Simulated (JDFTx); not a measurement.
YN:

```xyz
2
Lattice="0.0000 2.4385 2.4385 2.4385 0.0000 2.4385 2.4385 2.4385 0.0000" Properties=species:S:1:pos:R:3 pbc="T T T"
Y     0.0000    0.0000    0.0000
N     2.4385    2.4385    2.4385
```

| Property | Result |
| --- | --- |
| Program | JDFTx 1.7.0 (patched build) |
| Task | single point |
| Functional | PBE |
| Potentials or basis | PseudoDojo-SR-PBE-0.5-standard |
| Cutoff | 1143 eV |
| Density cutoff | 4572 eV |
| k mesh | 9 × 9 × 9 |
| Occupations | fermi-dirac, width 0.05 eV |
| Spin | no spin polarisation |

On this cell: pressure 2.9 GPa; band gap on the k mesh 0.24 eV, indirect (least direct gap 0.65 eV).

The same run follows on a disturbed copy (atoms moved at random, drawn with an rms of 0.05 Å):

```xyz
2
Lattice="0.0000 2.4385 2.4385 2.4385 0.0000 2.4385 2.4385 2.4385 0.0000" Properties=species:S:1:pos:R:3 pbc="T T T"
Y    -0.0001    0.0723   -0.0143
N     2.4711    2.4349    2.4272
```

What changes?

The energy moves by +2.8 meV/atom; pressure 3.1 GPa; band gap on the k mesh 0.34 eV, indirect (least direct gap 0.70 eV).

Stress tensor (GPa, compression positive):
```
2.88 0.08 0.00
0.08 3.90 0.01
0.00 0.01 2.64
```

Caveats: an odd mesh through Γ misses points on the zone boundary, where band edges often lie.

Cost: of two timed runs behind this (PBE single point; inputs of 2 atoms), the shorter took 32 s of wall time and the longer 5.7 min, on one thread of Intel Xeon Platinum 8488C (Sapphire Rapids). Launch command: `jdftx -c 1 -i YN.in -o YN.out`. The hosts were shared with other jobs, which can slow a run.
